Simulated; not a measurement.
FeNi (Cmmm); field of 300 T on the spins.

```yaml
crystal:
  lattice:
    - [1.43702, -1.98131, 0.00000]
    - [1.43702, 1.98131, 0.00000]
    - [0.00000, 0.00000, 3.94929]
  atoms:
    - { symbol: Fe, position: [0.00000, 0.00000, 0.00000] }
    - { symbol: Ni, position: [0.50000, 0.50000, 0.50000] }
```

The source of the geometry is a structure from the Materials Project; atoms and cell stay fixed.

Settings: PBE, 16×16×10 k mesh, Fermi–Dirac smearing of 0.1 eV. PAW means the program on its default frozen-core files. Site moments are integrated in spheres about the atoms. Start moments (μB): Fe1 2.6, Ni2 0.7.

Iteration by iteration:

```csv
iteration,Harris–Foulkes energy less the last (meV),density residual (eV),M (μB),∫|m| (μB)
1,75.646,2.2e+00,3.1263,3.1767
2,-44.016,2.6e+00,3.2377,3.3106
3,62.112,4.6e-01,3.1706,3.3390
4,40.960,1.4e-01,3.1996,3.3791
5,30.280,1.2e-03,3.2246,3.4151
6,16.557,4.3e-03,3.2382,3.4377
7,9.011,4.0e-03,3.2470,3.4542
8,1.856,6.2e-02,3.2422,3.4551
9,2.433,5.6e-02,3.2602,3.4740
10,3.254,2.1e-05,3.2571,3.4750
11,0.934,7.4e-04,3.2642,3.4889
12,-0.273,1.5e-03,3.2808,3.5206
13,-0.002,5.4e-05,3.2805,3.5215
14,0.004,2.0e-05,3.2807,3.5217
15,0.000,7.0e-06,3.2810,3.5221
16,0.005,5.6e-07,3.2811,3.5221
17,0.000,7.5e-09,3.2811,3.5222
18,0.000,4.9e-08,3.2811,3.5222
19,0.000,7.4e-10,3.2811,3.5222
20,0.000,5.5e-11,3.2811,3.5222
```

Site moments (μB): Fe1 2.63, Ni2 0.72. Cell moment 3.28 μB.

The runs typed with the search for lower states off end where their start leads. These are results for the start and cell typed. The real compound can order otherwise, in a larger cell, or not at all, since semilocal functionals at zero temperature often overstate magnetism.

The run behind this (2 atoms in its input) needed 35 s of wall time on one thread of Arm Neoverse V2, with a peak memory of 0.59 GiB. Launch command: `dft run input.yaml --threads 1 --pin off --max-ram 3072MiB --backend cpu --events-out ev --progress --plain --runs-dir out`. The host was shared with other jobs. The program was a development build.
